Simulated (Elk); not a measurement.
# Density of states of Tm

```xyz
2
Lattice="3.5643 0.0000 0.0000 -1.7822 3.0868 0.0000 0.0000 0.0000 5.4896" Properties=species:S:1:pos:R:3 pbc="T T T"
Tm    0.0000    2.0579    1.3724
Tm    1.7822    1.0289    4.1172
```

Structure from Materials Project entry mp-143 (possibly hypothetical), not relaxed further.

Semilocal functionals without a Hubbard term describe localised f shells poorly; where the shell is localised, the real material differs.

Runs of this kind can end on a higher state of the open shell or of the magnetic order, so this needn't be the ground state of the method.

Spin–orbit coupling is left out, though it moves levels of the heavy atoms by tenths of an eV or more.

Level of theory: DFT, PBE, all-electron APW+lo, Dirac cores, scalar-relativistic bands in Elk 11.2.3 with local patches.

Numerical set-up: a Γ-centred 9×9×5 k mesh, Fermi–Dirac smearing of 0.0544 eV, R·Kmax = 8 on the mean sphere radius, lmax = 10, spin-polarised from start moments Tm1 up, Tm2 up, ending with a cell moment of 2.21 μB; no run of a second program bears this one out, and levels, gaps and moments can depend on Elk's basis and start.

States per eV and cell, averaged over 0.4 eV, from -5.5 to 6.6 eV, with energies (bin centres) from the Fermi level; empty bins are left out. The partial columns, the largest 5 alone, are parts inside the muffin-tin spheres by angular momentum, or the part between the spheres (interstitial), summed over atoms of an element and both spins.

```
E (eV)  spin-up  spin-down   Tm f  Tm d  interstitial  Tm p  Tm s
  -5.4     0.00       0.01   0.00  0.00          0.00  0.00  0.00
  -5.0     0.03       0.05   0.00  0.00          0.05  0.00  0.02
  -4.7     0.08       0.09   0.00  0.00          0.11  0.00  0.05
  -4.3     0.12       0.14   0.00  0.00          0.17  0.01  0.08
  -3.9     0.17       0.18   0.00  0.00          0.23  0.02  0.10
  -3.5     0.20       0.20   0.00  0.01          0.26  0.02  0.11
  -3.1     0.23       0.24   0.00  0.02          0.30  0.03  0.12
  -2.7     0.31       0.32   0.02  0.04          0.39  0.04  0.15
  -2.3     0.56       0.44   0.16  0.08          0.53  0.05  0.18
  -2.0     5.17       0.66   4.50  0.20          0.81  0.07  0.24
  -1.6     8.65       0.76   7.82  0.31          0.97  0.08  0.24
  -1.2    17.97       0.95  17.27  0.37          1.01  0.08  0.18
  -0.8     6.91       6.59  11.91  0.44          0.94  0.08  0.12
  -0.4     0.94      16.43  15.18  0.70          1.28  0.13  0.07
   0.0     0.90      12.80  11.50  0.76          1.25  0.16  0.03
   0.4     1.49       3.65   2.66  0.93          1.32  0.21  0.02
   0.7     1.62       1.75   0.51  1.08          1.50  0.26  0.02
   1.1     0.89       0.95   0.18  0.66          0.85  0.14  0.01
   1.5     0.76       0.81   0.10  0.64          0.71  0.11  0.02
   1.9     1.54       1.54   0.13  1.38          1.34  0.20  0.03
   2.3     1.88       1.84   0.12  1.83          1.53  0.19  0.04
   2.7     1.51       1.47   0.07  1.61          1.15  0.12  0.03
   3.1     1.61       1.59   0.07  1.83          1.17  0.11  0.03
   3.4     1.08       1.12   0.05  1.31          0.76  0.06  0.01
   3.8     0.47       0.48   0.02  0.61          0.31  0.02  0.00
   4.2     0.58       0.55   0.03  0.73          0.34  0.02  0.00
   4.6     0.77       0.76   0.04  1.00          0.44  0.03  0.01
   5.0     0.71       0.70   0.04  0.94          0.39  0.03  0.01
   5.4     0.89       0.85   0.05  1.17          0.46  0.04  0.02
   5.8     1.05       1.03   0.06  1.37          0.55  0.05  0.05
   6.1     1.28       1.18   0.07  1.62          0.63  0.07  0.07
   6.5     1.60       1.57   0.08  2.11          0.78  0.10  0.10
```

Which of the resolved shells contributes most within 0.3 eV of the Fermi level?

Tm f, with 81 % of all states there; Tm d follows with 7 %.

Where is the centre of the filled Tm f states between -15 eV and the top of the filled states?

-0.92 eV from the Fermi level.

Cost: the Elk run behind this (2 atoms in its input) needed 3.5 min of wall time on one thread (processor not recorded).
